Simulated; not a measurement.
# Ti3Si (Fm-3m): notebook

The runs below take Ti3Si through single point, equation of state, with LDA.

Program: an electronic-structure code. These are calculated values, not measurements. Logs are shortened: lines on timing, memory, paths and dates and some standing lists are left out, and cuts for length are marked.

## 1. Starting point

It takes space group Fm-3m (No. 225, cubic). Conventional cell: a = 6.289 Å, b = 6.289 Å, c = 6.289 Å, α = 90.00°, β = 90.00°, γ = 90.00°. Ti (site symmetry m-3m) has 8 Ti at 2.72 Å as nearest neighbours. Ti (site symmetry -43m) has 4 Ti at 2.72 Å and 4 Si at 2.72 Å as nearest neighbours. Si (site symmetry m-3m) has 8 Ti at 2.72 Å as nearest neighbours.

The cell comes from a database or a generator and needn't be the stable form of this composition.

## 2. Single point, LDA, 14.61 Å³/atom (volume scaled by 0.94)

input.yaml

```yaml
crystal:
  lattice:
    - [0.0, 3.0801674585, 3.0801674585]
    - [3.0801674585, 0.0, 3.0801674585]
    - [3.0801674585, 3.0801674585, 0.0]
  atoms:
    - { symbol: Ti, position: [0.0, 0.0, 0.0] }
    - { symbol: Ti, position: [0.25, 0.25, 0.25] }
    - { symbol: Ti, position: [0.75, 0.75, 0.75] }
    - { symbol: Si, position: [0.5, 0.5, 0.5] }
hamiltonian:
  xc: lda
  pseudopotentials: { kind: paw }
kpoints:
  mp_grid: { grid: [7, 7, 7] }
scf:
  occupations: { method: fermi_dirac, width: 0.05 }
output:
  forces: true
  stress: true
  eigenvalues: true
```

Potentials or basis: built-in PAW.

Command:

```bash
$ dft run input.yaml --threads 2 --pin off --max-ram 5632MiB --backend cpu --events-out ev --progress --plain --runs-dir out
```

Log:

```text
Warning: RAYON_NUM_THREADS=2 ignored (pool sized by the plan → 2); use --threads N
Engine: dft, x86_64-unknown-linux-gnu
Pseudopotentials: kind: paw
Pseudopotential: Ti, paw, valence charge 12, recommended cutoff 420 eV (normal), Ti.paw
Pseudopotential: Si, paw, valence charge 4, recommended cutoff 420 eV (normal), Si.paw
Functional definition: SPW92
  exchange = slater_x
  correlation = pw_c
Crystal: 4 atoms, lattice volume = 58.446 Å³
Basis set: ecut = 420 eV, 1139 PW (Γ)
Bands: 24, of which v1, the nominal top of the filled ones, is band 20 counted from 1 (19 counted from 0)
Symmetry: 48 space group operations
Space group: Fm-3m (ITA 225), of the structure as read, at distance tolerance 3.9e-5 Å
k-points: 20 of 343
Non-local potential: Ti, projectors of the file, l = 0: 3, l = 1: 2, l = 2: 3, l = 3: 1
Non-local potential: Si, projectors of the file, l = 0: 2, l = 1: 2, l = 2: 2
PAW form: soft (Blöchl's): semilocal exchange-correlation on the pseudo side does not see the compensation charge
PAW frozen core: Ti, regenerated for the run's functional, and the local potential with it (the file was generated under x = pbe(κ = 0.804, μ = 0.2195149727645171), c = pbe(β = 0.06672455060314922))
PAW frozen core: Si, regenerated for the run's functional, and the local potential with it (the file was generated under x = pbe(κ = 0.804, μ = 0.2195149727645171), c = pbe(β = 0.06672455060314922))
PAW one-centre angular grid: Ti, 590 points (default); XC on 64 Gauss nodes
PAW one-centre angular grid: Si, 110 points (default); XC on 64 Gauss nodes
Initial density: superposition of atomic densities (neutral atoms: chi_scale 0, normalization atom), corrected by the library's trained network
Initial wavefunctions: pseudopotential atomic-orbital guess
Functional: x = slater, c = lda
SCF iter   1: F=—  HF=-7961.115237 eV  |F-HF|=—  |Δ(HF+E_count)|=         —  Δρ=8.62e-3  dr2=6.89e-2  ethr=1.77e-3  ⟨swp⟩=4.3  Hψ=2082  notcnv=0
preconditioner: auto → Kerker (q_TF=auto, 2.561 Å⁻¹)  [metal: Δε(μ)=0.012 eV  Ē_g=3.627 eV  σ=0.050 eV  W_gap=0.06  n_scr=14 (ndim 8)  ℏωp=19.4 eV  f_vac=0.000  D(μ)=8.19/eV (n_scr^D=136)]
SCF iter   2: F=—  HF=-7961.108618 eV  |F-HF|=—  |Δ(HF+E_count)|=   6.62e-3  Δρ=3.51e-3  dr2=8.88e-3  ethr=1.72e-4  ⟨swp⟩=1.4  Hψ=656  notcnv=0
SCF iter   3: F=—  HF=-7961.107149 eV  |F-HF|=—  |Δ(HF+E_count)|=   1.47e-3  Δρ=1.10e-3  dr2=6.75e-4  ethr=2.22e-5  ⟨swp⟩=2.0  Hψ=581  notcnv=0
SCF iter   4: F=—  HF=-7961.107012 eV  |F-HF|=—  |Δ(HF+E_count)|=   1.37e-4  Δρ=1.33e-4  dr2=1.10e-5  ethr=1.69e-6  ⟨swp⟩=2.0  Hψ=624  notcnv=0
SCF iter   5: F=—  HF=-7961.107010 eV  |F-HF|=—  |Δ(HF+E_count)|=   2.00e-6  Δρ=3.63e-5  dr2=7.79e-7  ethr=2.76e-8  ⟨swp⟩=2.0  Hψ=599  notcnv=0
SCF iter   6: F=-7961.107010 eV  HF=-7961.107010 eV  |F-HF|=3.64e-8  |Δ(HF+E_count)|=   5.78e-8  Δρ=9.94e-6  dr2=4.03e-8  ethr=2.50e-10  ⟨swp⟩=5.5  Hψ=1895  notcnv=0
SCF 1 converged in 6 iterations: F = -7961.107010 eV  dr2 = 4.03e-8
SCF converged after 6 iterations
Free energy (F): -7961.107010 eV
Harris-Foulkes:  -7961.107010 eV  (|F-HF|=3.64e-8)
Internal energy: -7961.041075 eV  (E = F + TS)
E sigma→0 (E₀):  -7961.074043 eV
Entropy (-TS):   -0.065935 eV (-16.484 meV/atom)
Fermi energy:    14.314019 eV
--- Per-component energies (eV) ---
  E_band       = -384.083620
  E_kinetic    = 870.723335
  E_local      = -2526.879301  (includes V_loc(G=0)·N_el)
  E_nonlocal   = 65.111155
  E_hartree    = 1073.665471
  E_xc         = -349.212904
  E_vxc        = -417.930278  (∫ρ·V_xc dr)
  E_paw        = -3486.022121  (= ΣΔE_a)
  E_vpaw       = -522.428742  (= ΣTr[D̂ρ^β])
  E_aug_tail   = 0.000297  (compensation charges beyond the density's cutoff)
  E_ewald      = -3609.489189
  E_core_change = 1.062182  (= ΣΔE_core)
  E_smearing   = -0.065935  (= −TS)
  E_closure    = -0.000000  (closes the sum)
  Σ components = -7961.107010   (vs F -7961.107010, Δ=0.00e0)
--- Forces (eV/Å), atoms counted from 1 ---
  atom   1  Ti    -0.00000000     0.00000000     0.00000000
  atom   2  Ti    -0.00000000     0.00000000     0.00000000
  atom   3  Ti    -0.00000000    -0.00000000     0.00000000
  atom   4  Si    -0.00000000     0.00000000     0.00000000
  max |Σ_I F_I| component: 3.70e-17 eV/Å
--- Stress (GPa, compression-positive) ---
       -1.032658      -0.000000       0.000000
       -0.000000      -1.032658      -0.000000
       -0.000000      -0.000000      -1.032658
  P = ⅓ Tr σ = -1.0327 GPa (-10.327 kbar)
--- Band table (eV; the first three rows and the last of 20) ---
  k-point 0: bands = ["-41.4893", "-41.3620", "-40.9798", "-18.1216", "-18.1216", "-18.1216", "-18.1203", "-18.1203", "-18.1203", "-17.5146", "-17.5146", "-17.5146", "4.7717", "11.4690", "11.4690", "11.4690", "12.1159", "12.1159", "14.3248", "14.3248", "14.3248", "16.7453", "16.7453", "16.7453"]
  k-point 1: bands = ["-41.4790", "-41.3655", "-40.9870", "-18.2048", "-18.1730", "-18.1730", "-18.0764", "-18.0764", "-18.0227", "-17.5331", "-17.5073", "-17.5073", "4.9933", "11.1110", "11.3368", "11.3368", "12.4972", "12.4972", "14.1197", "14.2575", "14.2575", "16.2935", "16.4319", "16.4319"]
  k-point 2: bands = ["-41.4525", "-41.3753", "-41.0043", "-18.2327", "-18.2184", "-18.2184", "-18.0480", "-18.0480", "-17.9833", "-17.5533", "-17.4908", "-17.4908", "5.5697", "10.3400", "11.2611", "11.2611", "13.1961", "13.1961", "13.6740", "14.1410", "14.1410", "15.8246", "15.8246", "15.8490"]
  k-point 19: bands = ["-41.3982", "-41.3967", "-41.0382", "-18.3956", "-18.2634", "-18.1581", "-18.1463", "-17.9245", "-17.9044", "-17.5412", "-17.5061", "-17.4536", "6.4987", "10.3477", "10.5174", "11.6965", "12.5580", "13.7479", "13.7696", "14.3168", "14.7822", "14.9155", "15.1087", "15.7947"]
```

It took 2.3 s on 2 threads of AMD EPYC, shared host; peak memory 0.38 GiB.

Results:

```
Free energy            : -7961.1070 eV
Pressure               : -1.0 GPa
Band gap on the k mesh : none (metal or under the smearing width)
```

Caveat: the PAW data sets come from PBE, with cores solved anew for the run's functional, which leaves a small shift of forces and pressure.

## 3. Single point, LDA, 14.92 Å³/atom (volume scaled by 0.96)

input.yaml: that of step 2 with these lines changed.

```diff
@@ -2,5 +2,5 @@
   lattice:
-    - [0.0, 3.0801674585, 3.0801674585]
-    - [3.0801674585, 0.0, 3.0801674585]
-    - [3.0801674585, 3.0801674585, 0.0]
+    - [0.0, 3.1018594933, 3.1018594933]
+    - [3.1018594933, 0.0, 3.1018594933]
+    - [3.1018594933, 3.1018594933, 0.0]
   atoms:
```

Potentials or basis: built-in PAW.

Command:

```bash
$ dft run input.yaml --threads 2 --pin off --max-ram 5632MiB --backend cpu --events-out ev --progress --plain --runs-dir out
```

It took 2.5 s on 2 threads of AMD EPYC, shared host; peak memory 0.38 GiB.

The run converged. Its results:

| Property | Result |
| --- | --- |
| Free energy | -7961.0873 eV |
| Pressure | -4.0 GPa |
| Band gap on the k mesh | none (metal or under the smearing width) |

Caveat: the PAW data sets come from PBE, with cores solved anew for the run's functional, which leaves a small shift of forces and pressure.

## 4. Single point, LDA, 15.23 Å³/atom (volume scaled by 0.98)

input.yaml: that of step 3 with these lines changed.

```diff
@@ -2,5 +2,5 @@
   lattice:
-    - [0.0, 3.1018594933, 3.1018594933]
-    - [3.1018594933, 0.0, 3.1018594933]
-    - [3.1018594933, 3.1018594933, 0.0]
+    - [0.0, 3.1232523037, 3.1232523037]
+    - [3.1232523037, 0.0, 3.1232523037]
+    - [3.1232523037, 3.1232523037, 0.0]
   atoms:
@@ -21 +21,5 @@
   eigenvalues: true
+  write_density: true
+  write_potential: true
+  elf: true
+  volumetric_format: npy
```

Command:

```bash
$ dft run input.yaml --threads 2 --pin off --max-ram 5632MiB --backend cpu --events-out ev --progress --plain --runs-dir out
```

It took 3.5 s on 2 threads of AMD EPYC, shared host; peak memory 0.39 GiB.

Results (log left out):

| Property | Result |
| --- | --- |
| Free energy | -7961.0458 eV |
| Pressure | -6.7 GPa |
| Band gap on the k mesh | none (metal or under the smearing width) |

Caveat: the PAW data sets come from PBE, with cores solved anew for the run's functional, which leaves a small shift of forces and pressure.

## 5. Single point, LDA, 15.54 Å³/atom

input.yaml: that of step 4 with these lines changed.

```diff
@@ -2,5 +2,5 @@
   lattice:
-    - [0.0, 3.1232523037, 3.1232523037]
-    - [3.1232523037, 0.0, 3.1232523037]
-    - [3.1232523037, 3.1232523037, 0.0]
+    - [0.0, 3.144356, 3.144356]
+    - [3.144356, 0.0, 3.144356]
+    - [3.144356, 3.144356, 0.0]
   atoms:
```

Command:

```bash
$ dft run input.yaml --threads 2 --pin off --max-ram 5632MiB --backend cpu --events-out ev --progress --plain --runs-dir out
```

Run time: 3.1 s. Hardware: 2 threads of AMD EPYC, shared host; peak memory 0.4 GiB.

It converged, with:

| Item | Value |
| --- | --- |
| Free energy | -7960.9846 eV |
| Pressure | -9.1 GPa |
| Band gap on the k mesh | none (metal or under the smearing width) |

Caveat: the PAW data sets come from PBE, with cores solved anew for the run's functional, which leaves a small shift of forces and pressure.

## 6. Single point, LDA, 15.85 Å³/atom (volume scaled by 1.02)

input.yaml: that of step 5 with these lines changed.

```diff
@@ -2,5 +2,5 @@
   lattice:
-    - [0.0, 3.144356, 3.144356]
-    - [3.144356, 0.0, 3.144356]
-    - [3.144356, 3.144356, 0.0]
+    - [0.0, 3.1651801565, 3.1651801565]
+    - [3.1651801565, 0.0, 3.1651801565]
+    - [3.1651801565, 3.1651801565, 0.0]
   atoms:
```

Potentials or basis: built-in PAW.

Command:

```bash
$ dft run input.yaml --threads 2 --pin off --max-ram 5632MiB --backend cpu --events-out ev --progress --plain --runs-dir out
```

It took 3.2 s on 2 threads of AMD EPYC, shared host; peak memory 0.39 GiB.

The run converged. Its results:

| Quantity | Value |
| --- | --- |
| Free energy | -7960.9057 eV |
| Pressure | -11.2 GPa |
| Band gap on the k mesh | none (metal or under the smearing width) |

Caveat: the PAW data sets come from PBE, with cores solved anew for the run's functional, which leaves a small shift of forces and pressure.

## 7. Single point, LDA, 16.17 Å³/atom (volume scaled by 1.04)

input.yaml: that of step 6 with these lines changed.

```diff
@@ -2,5 +2,5 @@
   lattice:
-    - [0.0, 3.1651801565, 3.1651801565]
-    - [3.1651801565, 0.0, 3.1651801565]
-    - [3.1651801565, 3.1651801565, 0.0]
+    - [0.0, 3.1857338504, 3.1857338504]
+    - [3.1857338504, 0.0, 3.1857338504]
+    - [3.1857338504, 3.1857338504, 0.0]
   atoms:
@@ -21,5 +21 @@
   eigenvalues: true
-  write_density: true
-  write_potential: true
-  elf: true
-  volumetric_format: npy
```

Command:

```bash
$ dft run input.yaml --threads 2 --pin off --max-ram 5632MiB --backend cpu --events-out ev --progress --plain --runs-dir out
```

Wall time 3.1 s (2 threads of AMD EPYC, shared host); peak memory 0.4 GiB.

It converged, with:

| Property | Result |
| --- | --- |
| Free energy | -7960.8108 eV |
| Pressure | -13.2 GPa |
| Band gap on the k mesh | none (metal or under the smearing width) |

Caveat: the PAW data sets come from PBE, with cores solved anew for the run's functional, which leaves a small shift of forces and pressure.

## 8. Single point, LDA, 16.48 Å³/atom (volume scaled by 1.06)

input.yaml: that of step 7 with these lines changed.

```diff
@@ -2,5 +2,5 @@
   lattice:
-    - [0.0, 3.1857338504, 3.1857338504]
-    - [3.1857338504, 0.0, 3.1857338504]
-    - [3.1857338504, 3.1857338504, 0.0]
+    - [0.0, 3.2060256959, 3.2060256959]
+    - [3.2060256959, 0.0, 3.2060256959]
+    - [3.2060256959, 3.2060256959, 0.0]
   atoms:
```

Command:

```bash
$ dft run input.yaml --threads 2 --pin off --max-ram 5632MiB --backend cpu --events-out ev --progress --plain --runs-dir out
```

Run time: 2.6 s. Hardware: 2 threads of AMD EPYC, shared host; peak memory 0.39 GiB.

Results (log left out):

- Free energy: -7960.7017 eV
- Pressure: -14.9 GPa
- Band gap on the k mesh: none (metal or under the smearing width)

Caveat: the PAW data sets come from PBE, with cores solved anew for the run's functional, which leaves a small shift of forces and pressure.

## 9. Equation of state, LDA

Potentials or basis: built-in PAW.

No new run: the results of the series are fitted here.

What came out:

- Equilibrium volume: 14.51 Å³/atom (rough: see the caveat)
- Bulk modulus: 151 GPa (rough)

Energy against volume, from the lowest point:
| volume (Å³/atom) | energy (meV/atom) |
| --- | --- |
| 14.611 | 0.00 |
| 14.922 | 4.92 |
| 15.233 | 15.31 |
| 15.544 | 30.60 |
| 15.855 | 50.33 |
| 16.166 | 74.05 |
| 16.477 | 101.34 |

Caveat: the minimum lies near or beyond the end of the volumes run.
